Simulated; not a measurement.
## From the elastic tensor of GaP at 5 GPa (stress–strain coefficients) to moduli and sound speeds

Theory: DFT PBEsol, scalar-relativistic, plane waves, PAW. Settings: 420 eV plane-wave cutoff, Γ-centred 12×12×6 mesh, fixed occupations. No spin polarisation.

Symmetry: P6_3mc, No. 186, hexagonal system. Conventional cell: a = 3.765 Å, b = 3.765 Å, c = 6.215 Å, α = 90.00°, β = 90.00°, γ = 120.00°. Ga (site symmetry 3m) has 4 P at 2.31 to 2.32 Å as nearest neighbours. Around P (site symmetry 3m) lie 4 Ga at 2.31 to 2.32 Å.

Other phases may be more stable at this pressure.

Relaxed-ion constants (GPa, on the Cartesian axes of the calculation):
```
185.0  74.6  54.5   0.0   0.0   0.0
 74.6 185.0  54.5   0.0   0.0   0.0
 54.5  54.5 219.0   0.0   0.0   0.0
  0.0   0.0   0.0  42.6   0.0   0.0
  0.0   0.0   0.0   0.0  42.6   0.0
  0.0   0.0   0.0   0.0   0.0  55.2
```

Density 4.385 g/cm³; 4 atoms in 76.27 Å³.

The values that follow are for a polycrystal of randomly turned grains, by Hill's mean where one number stands.

With S = C⁻¹: B_V = (C11+C22+C33+2(C12+C13+C23))/9, G_V = (C11+C22+C33−C12−C13−C23+3(C44+C55+C66))/15, 1/B_R = S11+S22+S33+2(S12+S13+S23), 15/G_R = 4(S11+S22+S33−S12−S13−S23)+3(S44+S55+S66); Hill is their mean. Then v_l = √((B+4G/3)/ρ), v_t = √(G/ρ), v_m = [(2/v_t³+1/v_l³)/3]^(−1/3) and Θ = (ħ/k_B)·v_m·(6π²n/V)^(1/3) for n atoms in the volume V; E = 9BG/(3B+G), ν = (3B−2G)/(2(3B+G)) and A^U = 5G_V/G_R + B_V/B_R − 6.

```json
{"Bulk modulus, Voigt / Reuss / Hill": "106.2 / 106.1 / 106.2 GPa", "Shear modulus, Voigt / Reuss / Hill": "55.1 / 52.3 / 53.7 GPa", "Young's modulus": "138 GPa", "Poisson ratio": "0.284", "Pugh ratio B/G": "1.98", "Universal anisotropy index": "0.27", "Longitudinal and transverse sound speeds": "6367 and 3499 m/s", "Debye temperature from the mean sound speed": "435 K"}
```

This wurtzite form isn't the usual stable structure of the compound at low pressure.

Cost: 1 run of about 15 core-minutes, on Arm Neoverse V1 (shared hosts).